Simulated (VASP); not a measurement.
# NaPrS2 (P4/mmm) in VASP: relaxation of the atoms with PBEsol+D3+U

Aim: the relaxation of the atoms of NaPrS2 with PBEsol+D3+U.

All numbers are computed with VASP 6.6.1; they aren't measurements. Logs are shortened: lines on timing, memory, paths and dates and some standing lists are left out, and cuts for length are marked.

## Step 1: The undisturbed crystal

It takes space group P4/mmm (No. 123, tetragonal). The conventional cell has a = 4.151 Å, b = 4.151 Å, c = 5.640 Å, α = 90.00°, β = 90.00°, γ = 90.00°. Pr (site symmetry 4/mmm) is surrounded by 6 S at 2.82 to 2.93 Å. S (site symmetry 4/mmm) has 2 Pr at 2.82 Å and 4 Na at 2.93 Å as nearest neighbours. S (site symmetry 4/mmm) has 2 Na at 2.82 Å and 4 Pr at 2.93 Å as nearest neighbours. Around Na (site symmetry 4/mmm) lie 6 S at 2.82 to 2.93 Å.

The cell comes from a database or a generator and needn't be the stable form of this composition.

## Step 2: Relaxation of the atoms, PBEsol+D3+U, collinear spin, ferromagnetic start (atoms moved at random, drawn with an rms of 0.15 Å)

File run.py:

```python
from ase.calculators.vasp import Vasp
from ase.io import read
from ase.optimize import BFGSLineSearch

atoms = read('NaPrS2.cif', primitive_cell=True, subtrans_included=False)
atoms.set_initial_magnetic_moments([2.0, 0.0, 0.0, 0.0])
calc = Vasp(
    directory='calc',
    xc='pbesol',
    pp='PBE',
    setups='recommended',
    prec='Accurate',
    encut=520,
    ediff=0.001,
    ismear=-1,
    sigma=0.1,
    lreal=False,
    lasph=True,
    nelm=100,
    algo='Normal',
    isif=2,
    lwave=False,
    lcharg=False,
    ispin=2,
    lorbit=11,
    lmaxmix=6,
    ldautype=2,
    ldauprint=1,
    ivdw=11,
    ldau_luj={'Pr': {'L': 3, 'U': 8, 'J': 0}},
    kpts=[4, 4, 2],
    gamma=True,
    nelect=29.5,
)
atoms.calc = calc
opt = BFGSLineSearch(atoms, trajectory='relax.traj')
converged = opt.run(fmax=0.02, steps=40)
print('converged:', converged)

print('energy (eV):', atoms.get_potential_energy())
print('free energy (eV):', atoms.get_potential_energy(force_consistent=True))
print('forces (eV/A):')
print(atoms.get_forces())
print('stress (eV/A^3, Voigt):', atoms.get_stress())
print('Fermi level (eV):', calc.get_fermi_level())
print('moment (muB):', atoms.get_magnetic_moment())
print('site moments (muB):', atoms.get_magnetic_moments())
print('cell (A, degrees):', atoms.cell.cellpar())
print('volume (A^3):', atoms.get_volume())
print('scaled positions:')
print(atoms.get_scaled_positions())
```

File NaPrS2.cif:

```cif
data_NaPrS2
_cell_length_a 4.15071500
_cell_length_b 4.15071500
_cell_length_c 5.63970600
_cell_angle_alpha 90.00000000
_cell_angle_beta 90.00000000
_cell_angle_gamma 90.00000000
_space_group_name_H-M_alt 'P1'
_space_group_name_Hall 'P 1'
_space_group_IT_number 1
loop_
_space_group_symop_operation_xyz
'x,y,z'
loop_
_atom_site_label
_atom_site_type_symbol
_atom_site_symmetry_multiplicity
_atom_site_Wyckoff_symbol
_atom_site_fract_x
_atom_site_fract_y
_atom_site_fract_z
_atom_site_occupancy
Pr1 Pr 1 a 0.4841230000 0.4947540000 0.5075170000 1
S1 S 1 a 0.4659380000 0.5089000000 0.0186620000 1
S2 S 1 a 0.0209600000 0.0067510000 0.5068110000 1
Na1 Na 1 a 0.0095510000 0.9682920000 0.9852350000 1
```

Potentials or basis: VASP PAW PBE potentials, release 64 (Pr_3, S, Na_pv), 4f in core.

Run with:

```sh
$ python run.py
```

Standard output:

```text
Step[ FC]     Time          Energy          fmax
BFGSLineSearch:    0[  0] --:--:--      -23.863031       0.5916
BFGSLineSearch:    1[  2] --:--:--      -23.972469       0.2116
BFGSLineSearch:    2[  3] --:--:--      -23.978427       0.0880
BFGSLineSearch:    3[  4] --:--:--      -23.981975       0.0769
BFGSLineSearch:    4[  6] --:--:--      -23.984377       0.0957
BFGSLineSearch:    5[  8] --:--:--      -23.988040       0.1086
BFGSLineSearch:    6[ 10] --:--:--      -23.990893       0.0425
BFGSLineSearch:    7[ 11] --:--:--      -23.991418       0.0243
BFGSLineSearch:    8[ 13] --:--:--      -23.991628       0.0158
converged: True
energy (eV): -23.94005988
free energy (eV): -23.99162809
forces (eV/A):
[[-0.00208476  0.00181387 -0.00820521]
 [ 0.00688546  0.0020226   0.00098436]
 [ 0.00565885  0.0071226   0.00277511]
 [-0.01045955 -0.01095906  0.00444574]]
stress (eV/A^3, Voigt): [ 5.55777937e-02  5.34747090e-02  4.60647753e-02  3.79127989e-07
 -1.33404144e-06  4.21385184e-04]
Fermi level (eV): 1.9213228
moment (muB): 0.0404381
site moments (muB): [-0.001  0.018  0.004 -0.   ]
cell (A, degrees): [ 4.150715  4.150715  5.639706 90.       90.       90.      ]
volume (A^3): 97.16330830341572
scaled positions:
[[0.53344759 0.49089933 0.50485801]
 [0.44903768 0.49848653 0.00464628]
 [0.01505395 0.99201587 0.50436391]
 [0.98303278 0.99729527 0.0043568 ]]
```

OUTCAR:

```text
ENCUT = 520.000000
   NELECT = 29.500000
   EDIFF = 1.00e-03
   GGA = PS
   PREC = Accurate
   ISIF = 2
   ISMEAR = -1
   ISPIN = 2
   LORBIT = 11
   NELM = 100
   IVDW = 11
   LASPH = .TRUE.
   LREAL = .FALSE.
 IVDW          = 11

 ion  position               nearest neighbor table
   1  0.533  0.491  0.505-   2 2.84   2 2.84   3 2.88   3 2.88   3 2.99   3 2.99
   2  0.449  0.498  0.005-   1 2.84   1 2.84
   3  0.015  0.992  0.504-   1 2.88   1 2.88   1 2.99   1 2.99
   4  0.983  0.997  0.004-

  LATTYP: Found a simple tetragonal cell.
 ALAT       =     4.1507150000
 C/A-ratio  =     1.3587312066

  Lattice vectors:

 A1 = (   4.1507150000,   0.0000000000,   0.0000000000)
 A2 = (   0.0000000000,   4.1507150000,   0.0000000000)
 A3 = (   0.0000000000,   0.0000000000,   5.6397060000)

Analysis of symmetry for initial positions (statically):
=====================================================================
 Subroutine PRICEL returns:
 Original cell was already a primitive cell.

 Routine SETGRP: Setting up the symmetry group for a
 simple tetragonal supercell.

 Subroutine GETGRP returns: Found  1 space group operations
 (whereof  1 operations were pure point group operations)
 out of a pool of 16 trial point group operations.

The static configuration has the point symmetry C_1 .

Analysis of symmetry for dynamics (positions and initial velocities):
=====================================================================
 Subroutine PRICEL returns:
 Original cell was already a primitive cell.

 Routine SETGRP: Setting up the symmetry group for a
[... 226 lines left out ...]
      1     -33.4102      1.00000
      2     -19.3933      1.00000
      3     -19.3719      1.00000
      4     -19.3712      1.00000
      5     -15.3499      1.00000
      6     -15.2989      1.00000
[... 436 lines left out ...]
      6     -15.4956      1.00000
[... 12 lines left out ...]
     19       7.2630      0.00000
     20       7.6169      0.00000
 Fermi energy:         1.9213227959

 spin component 2

 k-point     1 :       0.0000    0.0000    0.0000
  band No.  band energies     occupation
      1     -33.4064      1.00000
      2     -19.3931      1.00000
      3     -19.3718      1.00000
      4     -19.3711      1.00000
      5     -15.3502      1.00000
      6     -15.2993      1.00000
[... 449 lines left out ...]
     19       7.2662      0.00000
     20       7.6131      0.00000

------------------------ aborting loop because EDIFF is reached ----------------------------------------

 Edisp (eV)   -0.89830

 E8    (eV) :    -0.6280

  FORCE on cell =-STRESS in cart. coord.  units (eV):
  Direction    XX          YY          ZZ          XY          YZ          ZX
  --------------------------------------------------------------------------------------
  -------------------------------------------------------------------------------------
  Total      -5.40012    -5.19578    -4.47580    -0.04094    -0.00004     0.00013
  in kB     -89.04544   -85.67593   -73.80391    -0.67513    -0.00061     0.00214
  external pressure =      -82.84 kB  Pullay stress =        0.00 kB

 VOLUME and BASIS-vectors are now :
 -----------------------------------------------------------------------------
  energy-cutoff  :      520.00
  volume of cell :       97.16
      direct lattice vectors                 reciprocal lattice vectors
     4.150715000  0.000000000  0.000000000     0.240922347  0.000000000  0.000000000
     0.000000000  4.150715000  0.000000000     0.000000000  0.240922347  0.000000000
     0.000000000  0.000000000  5.639706000     0.000000000  0.000000000  0.177314208

 POSITION                                       TOTAL-FORCE (eV/Angst)
 -----------------------------------------------------------------------------------
      2.21419      2.03758      2.84725        -0.002085      0.001814     -0.008205
      1.86383      2.06908      0.02620         0.006885      0.002023      0.000984
      0.06248      4.11758      2.84446         0.005659      0.007123      0.002775
      4.08029      4.13949      0.02457        -0.010460     -0.010959      0.004446
 -----------------------------------------------------------------------------------
    total drift:                                0.001273      0.000903      0.000592

  FREE ENERGIE OF THE ION-ELECTRON SYSTEM (eV)
  ---------------------------------------------------
  free  energy   TOTEN  =       -23.9916280933 eV

  energy  without entropy=      -23.8884916761  energy(sigma->0) =      -23.94005988

 total charge

# of ion       s       p       d       tot
------------------------------------------
    1        2.058   5.801   0.634   8.492
    2        1.329   2.333   0.000   3.662
    3        1.318   2.390   0.000   3.707
    4        0.051   5.985   0.000   6.035
--------------------------------------------------
tot          4.755  16.509   0.634  21.897

 magnetization (x)

# of ion       s       p       d       tot
------------------------------------------
    1        0.000   0.000  -0.001  -0.001
    2        0.001   0.018   0.000   0.018
    3       -0.000   0.004   0.000   0.004
    4       -0.000   0.000   0.000  -0.000
--------------------------------------------------
tot          0.001   0.022  -0.001   0.021
```

INCAR:

```text
ENCUT = 520.000000
NELECT = 29.500000
SIGMA = 0.100000
EDIFF = 1.00e-03
ALGO = Normal
GGA = PS
PREC = Accurate
ISIF = 2
ISMEAR = -1
ISPIN = 2
LDAUPRINT = 1
LDAUTYPE = 2
LMAXMIX = 6
LORBIT = 11
NELM = 100
IVDW = 11
LASPH = .TRUE.
LCHARG = .FALSE.
LWAVE = .FALSE.
LREAL = .FALSE.
LDAU = .TRUE.
LDAUL = 3 -1 -1
LDAUU = 8.000 0.000 0.000
LDAUJ = 0.000 0.000 0.000
MAGMOM = 1*2.0000 3*0.0000
```

It took 4.5 min on 1 thread of Intel Xeon 6975P-C (Granite Rapids), shared host; peak memory 0.27 GiB.

The run converged, but some of its settings lie outside the range that counts as converged (typed here: k = 4 × 4 × 2; EDIFF = 0.001; NELECT = 29.500000), so its numbers aren't taken as properties of the crystal.

What came out:

* Free energy: -23.9916 eV
* Energy gained by relaxing: 32.2 meV/atom
* Ionic steps: 9
* Largest force after relaxing: 0.016 eV/Å
* Band gap on the k mesh: none (metal or under the smearing width)
* Net moment: 0.04 μB per cell
* Valence electrons inside the program's atomic spheres: Pr 8.49; S 3.66, 3.71; Na 6.04
* Dispersion energy per atom: -0.225 eV

Caveat: the k mesh is coarse (spacing up to 0.56 Å⁻¹), so the values aren't converged; the cell is charged against a uniform background, so pressure and absolute levels hang on convention; the magnetic or orbital state may not be the lowest; U is put on an f shell that these potentials keep in the core, so it has next to no effect; the PAW data sets were made with another functional, which shifts forces and pressure a little; spin-orbit coupling is left out, which moves the levels of the heavy elements; the 4f electrons are frozen in the core as for a trivalent ion, so they carry no moment and show no levels; pairwise dispersion overbinds metals, which lowers pressure and volume.
